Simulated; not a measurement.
# NiO2: properties at the relaxed cell

An exercise on one series of results from a longer session: the logs are not shown, and one member is left open.

Computed with an electronic-structure code (DFT r2SCAN, scalar-relativistic, plane waves, PAW, unless a step's input says otherwise).

## The system as given

The structure is monoclinic, space group C2/m (No. 12). Conventional cell: a = 4.809 Å, b = 2.777 Å, c = 4.879 Å, α = 90.00°, β = 109.03°, γ = 90.00°. Ni (site symmetry 2/m) is surrounded by 6 O at 1.86 Å. O (site symmetry m) is surrounded by 3 Ni at 1.86 Å.

Cell or atoms stand a little off a more symmetric structure (R-3m at a tolerance of 0.3 Å), so results at this geometry aren't those of that ideal crystal.

Structure file:

```cif
data_structure
_symmetry_space_group_name_H-M 'C2/m'
_symmetry_Int_Tables_number 12
_cell_length_a 4.8089
_cell_length_b 2.7766
_cell_length_c 4.8790
_cell_angle_alpha 90.000
_cell_angle_beta 109.026
_cell_angle_gamma 90.000
_cell_volume 61.59
loop_
_atom_site_label
_atom_site_type_symbol
_atom_site_symmetry_multiplicity
_atom_site_Wyckoff_symbol
_atom_site_fract_x
_atom_site_fract_y
_atom_site_fract_z
_atom_site_occupancy
Ni1 Ni 2 a 0.00000 0.00000 0.00000 1
O1 O 4 i 0.73399 0.00000 0.20358 1
```

It is the result of an earlier relaxation at this level (volume 10.26 Å³/atom; gap on the mesh: 1.48 eV).

The first run:

The input, input.yaml:

```yaml
crystal:
  lattice:
    - [2.3801405574, -1.3742581007, -0.0012981638]
    - [2.3801405574, 1.3742581007, -0.0012981638]
    - [-1.5719535687, 0.0, 4.5667703496]
  atoms:
    - { symbol: Ni, position: [0.0, 0.0, 0.0] }
    - { symbol: O, position: [0.7339935522, 0.7339935522, 0.2035761302] }
    - { symbol: O, position: [0.2660064478, 0.2660064478, 0.7964238698] }
basis:
  ecutwfc: 500
kpoints:
  mp_grid: { grid: [12, 12, 6] }
hamiltonian:
  xc: r2scan
scf:
  occupations: { method: gaussian, width: 0.02 }
output:
  forces: true
  stress: true
  eigenvalues: true
relax:
  adjacent_minimum: "off"
  f_tol: 0.01
  max_steps: 30
  cell: { stress_tol: 0.1, fix: [volume] }
```

Steps of the session up to this table: Volume × 0.97; The cell scaled to 1.03 of its volume; The cell scaled to 0.94 of its volume; The cell scaled to 1.06 of its volume.

One of the session's tables, all rows but one given; the rest of the session is left out.

It belongs to the step «Fit of the equation of state». 

| volume (Å³/atom) | energy above the lowest point (meV/atom) | pressure (GPa) | gap on the mesh (eV) |
| --- | --- | --- | --- |
| 9.649 | 3.6 | 2.36 | 1.39 |
| 9.957 | 0.7 | 0.87 | 1.44 |
| 10.264 | 0.0 | 0.01 | 1.48 |
| 10.572 | ? | ? | ? |
| 10.880 | 1.7 | -0.68 | 1.57 |

**Question.** Estimate the row for volume (Å³/atom) = 10.572.

Worked estimate for «energy above the lowest point (meV/atom)». A straight line through the neighbours (10.264, 0.0) and (10.880, 1.7) gives 0.0 + (1.7 − 0.0) × (10.572 − 10.264) / (10.880 − 10.264) = 0.8; a parabola fitted to 3 rows on both sides gives 0.3.

As computed: energy above the lowest point (meV/atom): 0.5; pressure (GPa): -0.47; gap on the mesh (eV): 1.53. In «energy above the lowest point (meV/atom)» the line misses by +0.3 and the parabola by -0.2.

To keep in mind: Layers here are held mostly by dispersion, which this level lacks, so their spacing and the stiffness across them are unreliable there.

Wall-clock times with 3 atoms in the input, where recorded: r2SCAN cell relaxation, 37 s; r2SCAN fixed-volume relaxation (4 runs), 42 to 50 s each. They ran on one thread (processor not recorded). The times give a sense of scale, and aren't a controlled comparison. The program was a development build.
